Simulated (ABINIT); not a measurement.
# Ag (Im-3m) in ABINIT: notebook

One crystal, Ag, is run at these levels: LDA, PBEsol, r2SCAN; tasks: equation of state.

Program: ABINIT 10.8.3 (patched build). These are calculated values, not measurements. Logs are shortened: lines on timing, memory, paths and dates and some standing lists are left out, and cuts for length are marked. The log counts tension as positive stress, the text compression.

### 1 Starting point

It takes space group Im-3m (No. 229, cubic). Conventional cell: a = 3.311 Å, b = 3.311 Å, c = 3.311 Å, α = 90.00°, β = 90.00°, γ = 90.00°. Around Ag (site symmetry m-3m) lie 8 Ag at 2.87 Å.

This isn't the form of Ag at room conditions, which is fcc.

### 2 Equation of state, LDA

Input file run.abi:

```
# Datasets: one volume each
ndtset 7
getwfk -1
scalecart1 3*0.9795861087
scalecart2 3*0.9864848297
scalecart3 3*0.9932883884
scalecart4 3*1.0000000000
scalecart5 3*1.0066227096
scalecart6 3*1.0131594038
scalecart7 3*1.0196128224

# Pseudopotentials
pp_dirpath "./"
pseudos "Ag.LDA_PW-JTH.xml"

# Structure
acell 5.4191238562 5.4191238562 5.4191238562
rprim
    -0.5773502692     0.5773502692     0.5773502692
     0.5773502692    -0.5773502692     0.5773502692
     0.5773502692     0.5773502692    -0.5773502692
ntypat 1
znucl 47
natom 1
typat 1
xred
     0.0000000000     0.0000000000     0.0000000000

# Plane-wave basis
ecut 462.593566 eV
pawecutdg 34.0

# k points
kptopt 1
ngkpt 11 11 11
nshiftk 1
shiftk 0.0 0.0 0.0

# Exchange and correlation
ixc 7

# Bands and occupations
nband 10
occopt 3
tsmear 0.00183747

# SCF cycle
nstep 100
tolvrs 1.0e-9

# Output
iomode 3
prtwf 1
prtden 0
prteig 0
prtebands 0
```

Potentials or basis: JTH PAW LDA v2.0.

Run with:

```console
abinit run.abi > log 2>&1
```

run.abo:

```text
.Version 10.8.3 of ABINIT
 DATASET    1 : space group Im -3 m (#229); Bravais cI (body-center cubic)
================================================================================
 Values of the parameters that define the memory need for DATASET  1.
     intxc =       0    ionmov =       0      iscf =      17    lmnmax =      18
     lnmax =       6     mgfft =      20  mpssoang =       3    mqgrid =    3001
     natom =       1  nloc_mem =       2    nspden =       1   nspinor =       1
    nsppol =       1      nsym =      48    n1xccc =       1    ntypat =       1
    occopt =       3   xclevel =       1
       mpw =         398          nfft =        8000          nkpt =          56
 PAW method is used; the additional fine FFT grid is defined by:
   mgfftf=        30    nfftf =     27000
================================================================================
================================================================================
[... 71 lines left out ...]
 DATASET    7 : space group Im -3 m (#229); Bravais cI (body-center cubic)
================================================================================
 Values of the parameters that define the memory need for DATASET  7.
     intxc =       0    ionmov =       0      iscf =      17    lmnmax =      18
     lnmax =       6     mgfft =      24  mpssoang =       3    mqgrid =    3001
     natom =       1  nloc_mem =       2    nspden =       1   nspinor =       1
    nsppol =       1      nsym =      48    n1xccc =       1    ntypat =       1
    occopt =       3   xclevel =       1
       mpw =         446          nfft =       13824          nkpt =          56
 PAW method is used; the additional fine FFT grid is defined by:
   mgfftf=        30    nfftf =     27000
================================================================================
================================================================================

--------------------------------------------------------------------------------
------------- Echo of variables that govern the present computation ------------
--------------------------------------------------------------------------------
 -outvars: echo values of preprocessed input variables --------
            acell      5.4191238562E+00  5.4191238562E+00  5.4191238562E+00 Bohr
              amu      1.07868200E+02
             ecut      1.70000000E+01 Hartree
           getwfk          -1
                       outvar_i_n : Printing only first  50 k-points.
              ixc           7
           jdtset        1    2    3    4    5    6    7
                       outvar_i_n : Printing only first  50 k-points.
         kptrlatt       11    0    0      0   11    0      0    0   11
          kptrlen1     5.83934830E+01
          kptrlen2     5.88047182E+01
          kptrlen3     5.92102808E+01
          kptrlen4     5.96103624E+01
          kptrlen5     6.00051445E+01
          kptrlen6     6.03947992E+01
          kptrlen7     6.07794899E+01
            natom           1
            nband          10
           ndtset           7
            ngfft1         20      20      20
            ngfft2         20      20      20
            ngfft3         20      20      20
            ngfft4         24      24      24
            ngfft5         24      24      24
            ngfft6         24      24      24
            ngfft7         24      24      24
          ngfftdg          30      30      30
             nkpt          56
            nstep         100
             nsym          48
           ntypat           1
                       prtocc : prtvol=0, do not print more k-points.
           occopt           3
        pawecutdg      3.40000000E+01 Hartree
           prtden           0
        prtebands           0
           prteig           0
            rprim1    -5.6556430356E-01  5.6556430356E-01  5.6556430356E-01
                       5.6556430356E-01 -5.6556430356E-01  5.6556430356E-01
                       5.6556430356E-01  5.6556430356E-01 -5.6556430356E-01
            rprim2    -5.6954728199E-01  5.6954728199E-01  5.6954728199E-01
                       5.6954728199E-01 -5.6954728199E-01  5.6954728199E-01
                       5.6954728199E-01  5.6954728199E-01 -5.6954728199E-01
            rprim3    -5.7347531844E-01  5.7347531844E-01  5.7347531844E-01
                       5.7347531844E-01 -5.7347531844E-01  5.7347531844E-01
                       5.7347531844E-01  5.7347531844E-01 -5.7347531844E-01
            rprim4    -5.7735026920E-01  5.7735026920E-01  5.7735026920E-01
                       5.7735026920E-01 -5.7735026920E-01  5.7735026920E-01
                       5.7735026920E-01  5.7735026920E-01 -5.7735026920E-01
            rprim5    -5.8117389237E-01  5.8117389237E-01  5.8117389237E-01
                       5.8117389237E-01 -5.8117389237E-01  5.8117389237E-01
                       5.8117389237E-01  5.8117389237E-01 -5.8117389237E-01
            rprim6    -5.8494785453E-01  5.8494785453E-01  5.8494785453E-01
                       5.8494785453E-01 -5.8494785453E-01  5.8494785453E-01
                       5.8494785453E-01  5.8494785453E-01 -5.8494785453E-01
            rprim7    -5.8867373749E-01  5.8867373749E-01  5.8867373749E-01
                       5.8867373749E-01 -5.8867373749E-01  5.8867373749E-01
                       5.8867373749E-01  5.8867373749E-01 -5.8867373749E-01
          spgroup         229
           tolvrs      1.00000000E-09
           tsmear      1.83747000E-03 Hartree
            typat      1
           useylm           1
                       outvars : Printing only first  50 k-points.
            znucl       47.00000

================================================================================

 chkinp: Checking input parameters for consistency, jdtset=   1.

 chkinp: Checking input parameters for consistency, jdtset=   2.
[... 40 lines left out ...]
 getcut: wavevector=  0.0000  0.0000  0.0000  ngfft=  30  30  30
         ecut(hartree)=     34.000   => boxcut(ratio)=   2.15300

--- Pseudopotential description ------------------------------------------------
- pspini: atom type   1  psp file is ./Ag.LDA_PW-JTH.xml
 Pseudopotential format is: paw10
 basis_size (lnmax)=  6 (lmn_size= 18), orbitals=   0   0   1   1   2   2
 Spheres core radius: rc_sph= 2.51516130
 Shapefunction is BESSEL type: shapef(r,l)=aa(1,l)*jl(q(1,l)*r)+aa(2,l)*jl(q(2,l)*r)
 Radius for shape functions =  2.20290272
 Compensation charge density is not taken into account in XC energy/potential

   4.37628162E+02                                ecore*ucvol(ha*bohr**3)
--------------------------------------------------------------------------------

================================================================================

--- !BeginCycle
iteration_state: {dtset: 1, }
solver: {iscf: 17, nstep: 100, nline: 4, wfoptalg: 10, }
tolerances: {tolvrs: 1.00E-09, }
...
[... 502 lines left out ...]
 getcut: wavevector=  0.0000  0.0000  0.0000  ngfft=  24  24  24
         ecut(hartree)=     17.000   => boxcut(ratio)=   2.38612

 getcut : COMMENT -
  Note that boxcut > 2.2 ; recall that boxcut=Gcut(box)/Gcut(sphere) = 2
  is sufficient for exact treatment of convolution.
  Such a large boxcut is a waste : you could raise ecut
  e.g. ecut=   24.197700 Hartrees makes boxcut=2

 Fine grid specifications (used for densities):

 getcut: wavevector=  0.0000  0.0000  0.0000  ngfft=  30  30  30
         ecut(hartree)=     34.000   => boxcut(ratio)=   2.10905
--------------------------------------------------------------------------------
[... 165 lines left out ...]
 getcut: wavevector=  0.0000  0.0000  0.0000  ngfft=  24  24  24
         ecut(hartree)=     17.000   => boxcut(ratio)=   2.37042

 getcut : COMMENT -
  Note that boxcut > 2.2 ; recall that boxcut=Gcut(box)/Gcut(sphere) = 2
  is sufficient for exact treatment of convolution.
  Such a large boxcut is a waste : you could raise ecut
  e.g. ecut=   23.880347 Hartrees makes boxcut=2

 Fine grid specifications (used for densities):

 getcut: wavevector=  0.0000  0.0000  0.0000  ngfft=  30  30  30
         ecut(hartree)=     34.000   => boxcut(ratio)=   2.09518
--------------------------------------------------------------------------------
[... 165 lines left out ...]
 getcut: wavevector=  0.0000  0.0000  0.0000  ngfft=  24  24  24
         ecut(hartree)=     17.000   => boxcut(ratio)=   2.35513

 getcut : COMMENT -
  Note that boxcut > 2.2 ; recall that boxcut=Gcut(box)/Gcut(sphere) = 2
  is sufficient for exact treatment of convolution.
  Such a large boxcut is a waste : you could raise ecut
  e.g. ecut=   23.573199 Hartrees makes boxcut=2

 Fine grid specifications (used for densities):

 getcut: wavevector=  0.0000  0.0000  0.0000  ngfft=  30  30  30
         ecut(hartree)=     34.000   => boxcut(ratio)=   2.08166
--------------------------------------------------------------------------------
[... 165 lines left out ...]
 getcut: wavevector=  0.0000  0.0000  0.0000  ngfft=  24  24  24
         ecut(hartree)=     17.000   => boxcut(ratio)=   2.34022

 getcut : COMMENT -
  Note that boxcut > 2.2 ; recall that boxcut=Gcut(box)/Gcut(sphere) = 2
  is sufficient for exact treatment of convolution.
  Such a large boxcut is a waste : you could raise ecut
  e.g. ecut=   23.275741 Hartrees makes boxcut=2

 Fine grid specifications (used for densities):

 getcut: wavevector=  0.0000  0.0000  0.0000  ngfft=  30  30  30
         ecut(hartree)=     34.000   => boxcut(ratio)=   2.06848
--------------------------------------------------------------------------------
[... 134 lines left out ...]
-Cartesian components of stress tensor (GPa)         [Pressure= -1.4604E+01 GPa]
- sigma(1 1)=  1.46041897E+01  sigma(3 2)=  0.00000000E+00
- sigma(2 2)=  1.46041897E+01  sigma(3 1)=  0.00000000E+00
- sigma(3 3)=  1.46041897E+01  sigma(2 1)=  0.00000000E+00

== END DATASET(S) ==============================================================
================================================================================

 -outvars: echo values of variables after computation  --------
            acell      5.4191238562E+00  5.4191238562E+00  5.4191238562E+00 Bohr
           etotal1    -3.8342131263E+01
           etotal2    -3.8341516013E+01
           etotal3    -3.8340751863E+01
           etotal4    -3.8339859595E+01
           etotal5    -3.8338858628E+01
           etotal6    -3.8337764474E+01
           etotal7    -3.8336592371E+01
            fcart1    -0.0000000000E+00 -0.0000000000E+00 -0.0000000000E+00
            fcart2    -0.0000000000E+00 -0.0000000000E+00 -0.0000000000E+00
            fcart3    -0.0000000000E+00 -0.0000000000E+00 -0.0000000000E+00
            fcart4    -0.0000000000E+00 -0.0000000000E+00 -0.0000000000E+00
            fcart5    -0.0000000000E+00 -0.0000000000E+00 -0.0000000000E+00
            fcart6    -0.0000000000E+00 -0.0000000000E+00 -0.0000000000E+00
            fcart7    -0.0000000000E+00 -0.0000000000E+00 -0.0000000000E+00
            rprim1    -5.6556430356E-01  5.6556430356E-01  5.6556430356E-01
                       5.6556430356E-01 -5.6556430356E-01  5.6556430356E-01
                       5.6556430356E-01  5.6556430356E-01 -5.6556430356E-01
[... 17 lines left out ...]
                       5.8867373749E-01  5.8867373749E-01 -5.8867373749E-01
           strten1     2.2139195396E-04  2.2139195396E-04  2.2139195396E-04
                       0.0000000000E+00  0.0000000000E+00  0.0000000000E+00
           strten2     2.8710200320E-04  2.8710200320E-04  2.8710200320E-04
                       0.0000000000E+00  0.0000000000E+00  0.0000000000E+00
           strten3     3.4340395189E-04  3.4340395189E-04  3.4340395189E-04
                       0.0000000000E+00  0.0000000000E+00  0.0000000000E+00
           strten4     3.9157189413E-04  3.9157189413E-04  3.9157189413E-04
                       0.0000000000E+00  0.0000000000E+00  0.0000000000E+00
           strten5     4.3251806413E-04  4.3251806413E-04  4.3251806413E-04
                       0.0000000000E+00  0.0000000000E+00  0.0000000000E+00
           strten6     4.6722497896E-04  4.6722497896E-04  4.6722497896E-04
                       0.0000000000E+00  0.0000000000E+00  0.0000000000E+00
           strten7     4.9638631921E-04  4.9638631921E-04  4.9638631921E-04
                       0.0000000000E+00  0.0000000000E+00  0.0000000000E+00
 Calculation completed.
```

Wall time 20 s (1 thread of Intel Xeon 6975P-C (Granite Rapids), shared host); peak memory 0.1 GiB.

What came out:

* Equilibrium volume: 16.15 Å³/atom (rough: see the caveat)
* Bulk modulus: 135 GPa (rough)

Energy against volume, from the lowest point:
```csv
volume (Å³/atom),energy (meV/atom)
17.065,0.00
17.428,16.74
17.791,37.54
18.154,61.82
18.517,89.05
18.880,118.83
19.243,150.72
```

Caveat: pressures at fixed basis lie under the slope of the energies; the minimum lies near or beyond the end of the volumes run.

### 3 Equation of state, PBEsol

Edit run.abi of step 2 so:

```diff
@@ -13,3 +13,3 @@
 pp_dirpath "./"
-pseudos "Ag.LDA_PW-JTH.xml"
+pseudos "Ag.GGA_PBE-JTH.xml"
 
@@ -31,2 +31,3 @@
 pawecutdg 34.0
+pawxcdev 0
 
@@ -39,3 +40,3 @@
 # Exchange and correlation
-ixc 7
+ixc -116133
```

Potentials or basis: JTH PAW PBE v2.0.

Run with:

```console
abinit run.abi > log 2>&1
```

Run time: 29 s. Hardware: 1 thread of Intel Xeon 6975P-C (Granite Rapids), shared host; peak memory 0.12 GiB.

The run converged. Its results:

| Quantity | Value |
| --- | --- |
| Equilibrium volume | 16.82 Å³/atom (rough: see the caveat) |
| Bulk modulus | 115 GPa (rough) |

Energy against volume, from the lowest point:
```tsv
volume (Å³/atom)	energy (meV/atom)
17.065	0.00
17.428	6.11
17.791	16.66
18.154	31.05
18.517	48.74
18.880	69.29
19.243	92.27
```

Caveat: pressures at fixed basis lie under the slope of the energies; the minimum lies near or beyond the end of the volumes run; the PAW data sets were made with another functional, which shifts forces and pressure a little.

### 4 Equation of state, r2SCAN

Edit run.abi of step 3 so:

```diff
@@ -29,5 +29,4 @@
 # Plane-wave basis
-ecut 462.593566 eV
-pawecutdg 34.0
-pawxcdev 0
+ecut 544.227725 eV
+pawecutdg 40.0
 
@@ -40,3 +39,5 @@
 # Exchange and correlation
-ixc -116133
+ixc -497498
+usekden 1
+pawxcdev 0
 
@@ -49,3 +50,3 @@
 nstep 100
-tolvrs 1.0e-9
+tolvrs 1.0e-7
```

Run with:

```console
abinit run.abi > log 2>&1
```

Run time: 89 s. Hardware: 1 thread of Intel Xeon 6975P-C (Granite Rapids), shared host; peak memory 0.14 GiB.

The run converged. Its results:

```yaml
Equilibrium_volume: 17.46 Å³/atom
Bulk_modulus: 101 GPa
Pressure_derivative_of_the_bulk_modulus: "6.1 (rough: it moves with the points fitted)"
```

Energy against volume, from the lowest point:
```csv
volume (Å³/atom),energy (meV/atom)
17.065,2.61
17.428,0.00
17.791,1.51
18.154,6.97
18.517,17.55
18.880,29.66
19.243,44.96
```

Caveat: pressures at fixed basis lie under the slope of the energies; the PAW data sets were made with another functional, which shifts forces and pressure a little.
